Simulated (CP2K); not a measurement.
**InRh under changes of volume**

One of the cells (16.323 Å³/atom); the others are scaled copies at fixed shape and fractional positions:

```
In Rh
1.0
     3.19600    0.00000    0.00000
     0.00000    3.19600    0.00000
     0.00000    0.00000    3.19600
In Rh
1 1
Direct
  0.50000 0.50000 0.50000
  0.00000 0.00000 0.00000
```

- Program: CP2K 2026.2
- Functional: PBEsol
- Potentials or basis: POTENTIAL_UZH In GTH-PBE-q13, Rh GTH-PBE-q17; TZVP-MOLOPT-PBE-GTH basis
- Density cutoff: 6123 eV
- k mesh: 8 × 8 × 8
- Occupations: fermi-dirac, width 0.01 eV
- Spin: no spin polarisation

| volume (Å³/atom) | energy over the lowest point (meV/atom) | pressure (GPa) |
| --- | --- | --- |
| 15.343 | ? | ? |
| 15.670 | 21.73 | 9.6 |
| 15.996 | 6.69 | 5.3 |
| 16.323 | 0.00 | 1.4 |
| 16.649 | 0.70 | -2.0 |
| 16.976 | 7.94 | -5.0 |
| 17.302 | 20.85 | -7.6 |

Task: What does the run at 15.343 Å³/atom give?

Result: Energy over the lowest point 45.95 meV/atom; pressure 14.5 GPa.

Worked out: A Birch-Murnaghan fit of order 3 (a polynomial in V^(-2/3)) to the other rows has its minimum at 16.45 Å³/atom with B0 = V·E''(V) = 174 GPa and B' = 5.4. It gives 46.36 meV/atom at 15.343 Å³/atom, against the run's 45.95, and -dE/dV = 14.6 GPa, against 14.5.

Energies are extrapolated to zero smearing.

Caveats: the potentials were made for another functional, which shifts forces and pressure; the basis of atomic orbitals isn't converged, which shifts pressures, moduli and gaps.

Timing: 7 timed runs behind this (PBEsol single point; inputs of 2 atoms) took 97 s to 2.7 min of wall time each (median 2.2 min), on one thread of Intel Xeon Platinum 8488C (Sapphire Rapids). Launch command: `OMP_NUM_THREADS=1 cp2k.psmp -i inrh_eos.inp -o inrh_eos.out`. The hosts were shared with other jobs, which can slow a run.
